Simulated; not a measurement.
# Ti₂HC: what symmetry allows forces and stress to be

```
CELL_PARAMETERS angstrom
1.54828 0.89390 4.79488
-1.54828 0.89390 4.79488
0.00000 -1.78780 4.79488
ATOMIC_POSITIONS crystal
Ti 0.78402 0.78402 0.70012
Ti 0.24395 0.24395 0.24395
H 0.00000 0.00000 0.00000
C 0.50000 0.50000 0.50000
```

The calculation used DFT PBEsol, scalar-relativistic, plane waves, PAW.

Plane waves to 420 eV, a k mesh through Γ of 15×15×15 on the computed 4-atom cell and Gaussian smearing (0.10 eV); no spin polarisation.

This distorted cell has space group Cm, with 2 operations.

Without a calculation: in which directions can each atom feel a force?

A force must be left unchanged by every operation that keeps its atom in place, so it lies in the space that those operations leave fixed. Atoms that the group maps onto each other feel forces of one size.
```csv
atom,site symmetry,operations at the site,equivalent to atom,allowed force (Cartesian)
Ti1,m,2,1,"in the plane normal to (1.00, 0.00, 0.00)"
Ti2,m,2,2,"in the plane normal to (1.00, 0.00, 0.00)"
H3,m,2,3,"in the plane normal to (1.00, 0.00, 0.00)"
C4,m,2,4,"in the plane normal to (1.00, 0.00, 0.00)"
```

That leaves 8 independent force components of 12, tied by 2 conditions that the forces sum to zero, so 6 remain. A relaxation in this cell that keeps the symmetry moves the atoms in these directions alone.

And the stress tensor?

It must be invariant under the point group, which leaves 4 independent components: xz, xy vanish.

Do the computed values obey this?

Yes. Forces (eV/Å):
```
Ti1  0.000 -1.523 -0.040
Ti2  0.000  0.195 -0.054
H3   0.000  0.128 -0.059
C4   0.000  1.200  0.153
```

Stress (GPa, compression positive, xx yy zz yz xz xy): -2.72 -5.87 -2.72 6.28 0.00 0.00. The program imposes the same operations on density, forces and stress, so this confirms the analysis and is no independent test of the calculation.

Time and hardware: the PBEsol single point behind this (4 atoms in its input) took 32 s of wall time on one thread (processor not recorded). The program was a development build.
